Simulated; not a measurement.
## LuNi5 under changes of volume

One of the cells (13.387 Å³/atom); the others are scaled copies at fixed shape and fractional positions:

```
CELL_PARAMETERS angstrom
4.83400 0.00000 0.00000
-2.41700 4.18637 0.00000
0.00000 0.00000 3.96900
ATOMIC_POSITIONS crystal
Lu 0.00000 0.00000 0.00000
Ni 0.66667 0.33333 0.00000
Ni 0.33333 0.66667 0.00000
Ni 0.00000 0.50000 0.50000
Ni 0.50000 0.50000 0.50000
Ni 0.50000 0.00000 0.50000
```

* Program: an electronic-structure code
* Functional: PBE
* Potentials or basis: built-in PAW
* Cutoff: 420 eV (not typed: the program's choice for these potentials)
* k mesh: 7 × 7 × 7
* Occupations: fermi-dirac, width 0.05 eV
* Spin: collinear spin, ferromagnetic start
* Starting moments: [0.0, 1.0, 1.0, 1.0, 1.0, 1.0] μB

```csv
volume (Å³/atom),energy over the lowest point (meV/atom),pressure (GPa),moment (μB per cell)
12.584,24.71,10.7,1.37
12.851,?,?,?
13.119,2.21,3.0,1.47
13.387,0.00,-0.3,1.51
13.654,2.97,-3.2,1.54
13.922,10.58,-5.8,1.58
14.190,22.31,-8.1,1.61
```

Task: What does the run at 12.851 Å³/atom give?

Result: Energy over the lowest point 10.21 meV/atom; pressure 6.6 GPa; moment 1.42 μB per cell.

Worked out: A Birch-Murnaghan fit of order 3 (a polynomial in V^(-2/3)) to the other rows has its minimum at 13.36 Å³/atom with B0 = V·E''(V) = 156 GPa and B' = 4.7 at fixed shape and positions, which overstates the stiffness. It gives 10.23 meV/atom at 12.851 Å³/atom, against the run's 10.21, and -dE/dV = 6.7 GPa, against 6.6. A parabola through the other rows of the moment, of slope 0.178 μB per Å³/atom there, gives 1.42 μB, against the run's 1.42.

Energies are extrapolated to zero smearing.

Run times: 7 timed runs behind this (PBE single point; inputs of 6 atoms) took 27 to 33 s of wall time each (median 29 s), on 2 threads of Arm Neoverse V1. Launch command: `dft run input.yaml --threads 2 --pin off --max-ram 5120MiB --backend cpu --events-out ev --progress --plain --runs-dir out`. The hosts were shared, and the program was a development build.
